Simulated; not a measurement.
## Ta2C under changes of volume

One of the cells (13.774 Å³/atom); the others are scaled copies at fixed shape and fractional positions:

```xyz
3
Lattice="3.1059 0.0000 0.0000 -1.5530 2.6898 0.0000 0.0000 0.0000 4.9464" Properties=species:S:1:pos:R:3 pbc="T T T"
Ta    1.5530    0.8966    3.6999
Ta    0.0000    1.7932    1.2465
C     0.0000    0.0000    0.0000
```

| Quantity | Value |
| --- | --- |
| Program | unnamed code |
| Functional | PBE |
| Potentials or basis | all-electron LAPW, scalar-relativistic |
| Cutoff | 343 eV (chosen from the basis error) |
| Basis error allowed | 0.001 eV/atom |
| k mesh | 10 × 10 × 6 |
| Occupations | fermi-dirac, width 0.05 eV |
| Spin | no spin polarisation |

```tsv
volume (Å³/atom)	energy over the lowest point (meV/atom)	pressure (GPa)	largest force (eV/Å)
12.948	72.15	24.2	0.789
13.223	37.04	16.8	0.576
13.499	14.07	10.1	0.380
13.774	?	?	?
14.050	0.00	-1.5	0.031
14.325	6.88	-6.4	0.124
14.601	21.86	-10.9	0.267
```

What does the run at 13.774 Å³/atom give?

Energy over the lowest point 2.08 meV/atom; pressure 4.0 GPa; largest force 0.198 eV/Å.

Worked out: A Birch-Murnaghan fit of order 3 (a polynomial in V^(-2/3)) to the other rows has its minimum at 13.97 Å³/atom with B0 = V·E''(V) = 271 GPa and B' = 4.2 at fixed shape and positions, which overstates the stiffness. It gives 2.09 meV/atom at 13.774 Å³/atom, against the run's 2.08, and -dE/dV = 4.0 GPa, against 4.0.

Energies are extrapolated to zero smearing.

Cost: 7 timed runs behind this (PBE single point; inputs of 3 atoms) took 58 to 60 s of wall time each (median 59 s), on 2 threads of Arm Neoverse N1. Launch command: `dft run input.yaml --threads 2 --pin off --max-ram 5120MiB --backend cpu --events-out ev --progress --plain --runs-dir out`. The hosts were shared, so the times are rough. The program was a development build.
